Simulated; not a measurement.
## KAlH4: 39K NMR of the central transition

Cell: a computed structure from the Materials Project (it need not be an observed phase), taken as it stands.

Space group Pnma (No. 62); a = 8.7681, b = 5.7201, c = 7.2713 Å.

| site | Wyckoff | site symmetry | x | y | z |
| --- | --- | --- | --- | --- | --- |
| K | 4c | .m. | 0.8235 | 0.7500 | 0.8346 |
| Al | 4c | .m. | 0.5688 | 0.2500 | 0.8206 |
| H9 | 8d | 1 | 0.9221 | 0.9794 | 0.1892 |
| H17 | 4c | .m. | 0.7159 | 0.2500 | 0.9557 |
| H21 | 4c | .m. | 0.0900 | 0.7500 | 0.4340 |

One atom of each set is listed.

All values are calculated (DFT, LDA, plane waves and PAW, scalar-relativistic, 420 eV cutoff, Γ-centred 3×5×4 k-points, Fermi–Dirac smearing 0.02 eV), not measured.

39K has I = 3/2 and Q = 60.30 mb (Pyykkö 2018); at 23.5 T its Larmor frequency is ν₀ = 46.7 MHz. Only the quadrupole interaction is simulated: positions count from each site's isotropic chemical shift, and J coupling is left out, as are shift anisotropy and dipolar coupling, which fast spinning averages.

(1) Simulate the second-order pattern (fast magic-angle spinning, Gaussian broadening 0.05 kHz) of site K (10 H at 2.65–3.14 Å).

Answers

(1) The calculation gives C_Q = -0.825 MHz and η = 0.54, so ν_Q = 0.413 MHz and the centre of gravity lies at -8.55 ppm (-0.400 kHz).

```json
{"offset (kHz)": "-0.998", "height": "0"}
{"offset (kHz)": "-0.954", "height": "5"}
{"offset (kHz)": "-0.909", "height": "9"}
{"offset (kHz)": "-0.865", "height": "10"}
{"offset (kHz)": "-0.820", "height": "10"}
{"offset (kHz)": "-0.776", "height": "18"}
{"offset (kHz)": "-0.731", "height": "29"}
{"offset (kHz)": "-0.687", "height": "33"}
{"offset (kHz)": "-0.643", "height": "37"}
{"offset (kHz)": "-0.598", "height": "43"}
{"offset (kHz)": "-0.554", "height": "64"}
{"offset (kHz)": "-0.509", "height": "100"}
{"offset (kHz)": "-0.465", "height": "84"}
{"offset (kHz)": "-0.420", "height": "75"}
{"offset (kHz)": "-0.376", "height": "78"}
{"offset (kHz)": "-0.332", "height": "92"}
{"offset (kHz)": "-0.287", "height": "90"}
{"offset (kHz)": "-0.243", "height": "69"}
{"offset (kHz)": "-0.198", "height": "58"}
{"offset (kHz)": "-0.154", "height": "52"}
{"offset (kHz)": "-0.109", "height": "47"}
{"offset (kHz)": "-0.065", "height": "41"}
{"offset (kHz)": "-0.021", "height": "16"}
{"offset (kHz)": "0.024", "height": "1"}
```

Hardware: 1 thread of Arm Neoverse V2 (aarch64; 8 cores open to the job, memory cap 2.5 GiB, no GPU), a shared host with a load of 0.8 a core. Wall time 25 s, CPU time 25 s, peak memory 0.61 GiB.
